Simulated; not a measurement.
The system is AlIr.

```xyz
2
Lattice="2.9946 0.0000 0.0000 0.0000 2.9946 0.0000 0.0000 0.0000 2.9946" Properties=species:S:1:pos:R:3 pbc="T T T"
Ir    1.4973    1.4973    1.4973
Al    0.0000    0.0000    0.0000
```

The cell comes from a database or a generator and needn't be the stable form of this composition.

Base run:

* Program: an electronic-structure code
* Functional: r2SCAN50
* Potentials or basis: built-in PAW
* Cutoff: 500 eV (not typed: the program's choice for these potentials)
* k mesh: 5 × 5 × 5
* Occupations: fermi-dirac, width 0.05 eV
* Spin: no spin polarisation

Its results: pressure -12.1 GPa.

Problem. The run is repeated on the same cell with these changes: functional from r2SCAN50 to HSEsol; cutoff from 500 eV (not typed: the program's choice for these potentials) to 420 eV (not typed: the program's choice for these potentials). What comes out?

Solution. Pressure -7.5 GPa.

Caveats: some runs use coarse meshes; the PAW data sets come from PBE, with cores solved anew for the run's functional, which leaves a small shift of forces and pressure; the thresholds are loose for stress.

Wall times with 2 atoms in the input: r2SCAN50 single point, 15 s; HSEsol band structure, 46 s. They ran on one NVIDIA H100 GPU, with 2 threads of AMD EPYC 7R13 (Zen 3). This isn't a like-for-like benchmark. The hosts were shared with other jobs. The program was a development build.
